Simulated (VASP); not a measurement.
Runs of VASP 6.6.1 on NbN. It takes space group P6_3/mmc (No. 194, hexagonal). The conventional cell has a = 2.967 Å, b = 2.967 Å, c = 5.538 Å, α = 90.00°, β = 90.00°, γ = 120.00°. Nb (site symmetry -6m2) is surrounded by 6 N at 2.20 Å. N (site symmetry -3m) is surrounded by 6 Nb at 2.20 Å. 

```csv
level,spin,U,k mesh,cutoff (eV),grid for exact exchange (PRECFOCK),screening parameter,mesh quality,gap on the mesh (eV),pressure (GPa),moment (μB)
PBEsol+U,"collinear, antiferromagnetic start",Nb d U = 2 eV,9 × 9 × 4,520,-,-,not flagged,none,(a),0.00
HSE06,"collinear, antiferromagnetic start",-,5 × 5 × 3,450,Fast,0.2 1/A,coarse,none,-,0.00
HSE06,"collinear, ferromagnetic start",-,5 × 5 × 3,450,Fast,0.2 1/A,coarse,none,-,0.00
PBEsol+U,"collinear, ferromagnetic start",Nb d U = 2 eV,9 × 9 × 4,520,-,-,not flagged,none,1.0,0.00
```

Alike in all rows: task single point; potentials or basis VASP PAW PBE potentials, release 64 (Nb_sv, N); cell as given; smearing gaussian 0.05 eV.

**Question.** Estimate the missing entries.

**Answer.** (a) 1.1.

Caveats: some runs use coarse meshes; the PAW data sets were made with another functional, which shifts forces and pressure a little; the cutoff is under 1.25 times the usual one of these potentials, so pressure, stress and relaxed cells hold a basis-set (Pulay) error (some runs).

A k mesh can miss the band edges, and the runs leave out spin-orbit coupling on Nb.

A gap of «none» marks a metal or a gap under the smearing width.

Wall-clock times with 4 atoms in the input: PBEsol+U single point (2 runs), 4.8 to 5.6 min each; HSE06 single point (2 runs), 16 to 23 min each. They ran on one MPI rank of AMD EPYC 7R13 (Zen 3) or Intel Xeon 6975P-C (Granite Rapids). Launch command: `mpirun -np 1 vasp_std > vasp.out`. Each time covers all that its run computed. The hosts were shared with other jobs, which can slow a run.
